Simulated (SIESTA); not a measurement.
**NbC (Niobocarbide) in SIESTA: the effect of functional**

Crystal: NbC (Niobocarbide).

```
Nb C
1.0
     0.00000    2.23455    2.23455
     2.23455    0.00000    2.23455
     2.23455    2.23455    0.00000
Nb C
1 1
Direct
  0.00000 0.00000 0.00000
  0.50000 0.50000 0.50000
```

Alike in all runs:

* Program: SIESTA 5.4.2
* Task: band structure
* Basis: DZP (energy shift 0.003 Ry; two zetas on semicore shells)
* Grid cutoff: 800 Ry
* Energy shift: 0.003 Ry
* k mesh: 10 × 10 × 10
* Occupations: fermi-dirac, width 0.05 eV
* Spin: no spin polarisation

| functional | potentials or basis | pressure (GPa) |
| --- | --- | --- |
| PBEsol | PseudoDojo 0.4 standard (PBEsol files) | 0.6 |
| LDA | PseudoDojo 0.4 standard (LDA files) | -4.2 |
| AM05 | PseudoDojo 0.4 standard (PBEsol files) | -0.9 |
| BLYP | PseudoDojo 0.4 standard (PBE files) | 19.0 |
| vdW-DF-cx | PseudoDojo 0.4 standard (PBE files) | ? |

Question: What does the run with functional vdW-DF-cx give?

Answer: Pressure 1.7 GPa.

Caveats: the basis of atomic orbitals isn't converged, which shifts pressures, moduli and gaps; the potentials were made for another functional, which shifts forces and pressure (some runs).

Timing: 5 timed runs behind this (inputs of 2 atoms) needed 1.7 to 4.3 min of wall time each (median 4.2 min), on one thread of Arm Neoverse V1 or Intel Xeon Platinum 8175M (Skylake/Cascade Lake). Among them: LDA band structure, 1.7 min; BLYP band structure, 4.3 min. This isn't a like-for-like benchmark. The hosts were shared with other jobs.
